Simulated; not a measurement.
Crystal: CsBr.

```xyz
2
Lattice="0.0000 3.6610 3.6610 3.6610 0.0000 3.6610 3.6610 3.6610 0.0000" Properties=species:S:1:pos:R:3 pbc="T T T"
Cs    0.0000    0.0000    0.0000
Br    3.6610    3.6610    3.6610
```

The cell comes from a database or a generator and needn't be the stable form of this composition.

```yaml
Program: an electronic-structure code
Task: relaxation of cell and atoms
Functional: PBEsol
Dispersion: D4
Potentials_or_basis: all-electron LAPW, scalar-relativistic
Basis_error_allowed: 0.001 eV/atom
k_mesh: 6 × 6 × 6
Occupations: fermi-dirac, width 0.05 eV
Spin: no spin polarisation
```

At the start: volume 49.07 Å³/atom.

Task: How do energy, volume and symmetry change on relaxing?

Result: Over 5 steps the energy falls by 10.6 meV/atom and the volume is 45.46 Å³/atom (-7.3 %); space group Fm-3m (No. 225, to 0.05 Å).

Step by step:
```
step  energy change (eV)  largest force (eV/Å)  volume (Å³)
   1              0.0000                0.0000        98.14
   2             -0.0127                0.0000        95.32
   3             -0.0209                0.0000        89.99
   4             -0.0212                0.0000        90.93
   5             -0.0212                0.0000        90.93
```

Final structure:
```
CELL_PARAMETERS angstrom
0.00000 3.56908 3.56908
3.56908 0.00000 3.56908
3.56908 3.56908 0.00000
ATOMIC_POSITIONS crystal
Cs 0.00000 0.00000 0.00000
Br 0.50000 0.50000 0.50000
```

Timing: the PBEsol+D4 cell relaxation behind this (2 atoms in its input) took 27 s on one thread of AMD EPYC 7571, with a peak memory of 0.29 GiB. Launch command: `dft run input.yaml --threads 1 --pin off --max-ram 3072MiB --backend cpu --events-out ev --progress --plain --runs-dir out`. The host was shared with other jobs. The program was a development build.
